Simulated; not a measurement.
**TlNi2S2 (I4/mmm): electronic heat capacity and spin susceptibility from the density of states**

These are results of DFT PBE+D3(BJ), scalar-relativistic, plane waves, PAW, not measurements.

Plane waves to 420 eV, a k mesh through Γ of 14×14×14 on the computed 5-atom cell and Gaussian smearing (0.10 eV); no spin polarisation.

Relaxed cell: I4/mmm, a = 3.755 Å, b = 3.755 Å, c = 12.527 Å, α = 90.00°, β = 90.00°, γ = 90.00°, 5 atoms in the primitive cell. Whether it is the stable form of this composition wasn't checked.

The density of states at the Fermi level is 4.604 states/eV in the cell of 5 atoms (1 formula unit; both spins, tetrahedra on a 21×21×21 mesh).

Problem. What Sommerfeld coefficient and Pauli susceptibility does this give?

Solution. Per formula unit N(E_F) = 4.604 states/eV. γ = (π²/3) k_B² N(E_F) N_A = 2.357 mJ/(mol K²) per state/eV, so γ = 10.9 mJ/(mol K²), a mole of formula units. χ_P = μ_B² N(E_F) N_A = 3.23×10⁻⁵ emu/mol per state/eV gives 14.9×10⁻⁵ emu/mol. This is the bare band result: a measured γ of the same phase is as a rule larger by a factor 1 + λ from phonons and spin fluctuations, the spin part of χ is larger by the Stoner factor, and a measured χ also holds orbital and core terms. N(E_F) at one energy is sensitive to the mesh where the density of states has sharp peaks.

Spin-orbit coupling is left out, which matters for the bands of heavy elements. Spin polarisation was left out, and a magnetic state may lie lower.

A ferromagnetic start lost its moments in a first run, so spin was left out; other magnetic orders weren't tried.

Cost: 1 run of about 3.8 core-minutes, on Arm Neoverse V1 (shared hosts).